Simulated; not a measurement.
**RhPb2, a database entry at a rescaled volume**

```yaml
crystal:
  lattice:
    - [-3.29409, 3.29409, 2.89886]
    - [3.29409, -3.29409, 2.89886]
    - [3.29409, 3.29409, -2.89886]
  atoms:
    - { symbol: Rh, position: [0.25000, 0.25000, 0.00000] }
    - { symbol: Rh, position: [0.75000, 0.75000, 0.00000] }
    - { symbol: Pb, position: [0.65800, 0.15800, 0.81600] }
    - { symbol: Pb, position: [0.15800, 0.34200, 0.50000] }
    - { symbol: Pb, position: [0.34200, 0.84200, 0.18400] }
    - { symbol: Pb, position: [0.84200, 0.65800, 0.50000] }
```

Method: PBE, no spin polarisation; PAW, plane waves to 420 eV, 8×8×8 Γ-centred mesh, fermi-dirac occupations (width 0.1 eV), atoms fixed.

- At the Fermi level: It is a metal, with about 3.1 states/eV a cell as the mean within 0.25 eV of the Fermi level, mostly Rh d (45 %) and Pb p (39 %).
- Contacts: Rh–Pb at 2.87 Å: least valence density 0.30 e/Å³ and ELF 0.28 there. Rh–Rh at 2.90 Å: least valence density 0.27 e/Å³ and ELF 0.26 there. Pb–Pb at 2.94 Å: least valence density 0.31 e/Å³ and ELF 0.41 there. These are pseudo-fields; inside the PAW spheres they differ from the all-electron ones.
- Stress: The pressure is 8.4 GPa (compression positive), so with the atoms held at these fractions the cell would first expand. The principal stresses 7.1, 9.1, 9.1 GPa differ, so its shape would change too.
- Charges: Bader charges in e: Rh -0.54, Pb +0.27. In the mean Pb gives up most and Rh takes most, against the order of Pauling's electronegativities.

Origin: a database entry at a rescaled volume.

Timing: the run behind this (6 atoms in its input) needed 62 s (wall time) on one thread (processor not recorded). The program was a development build.
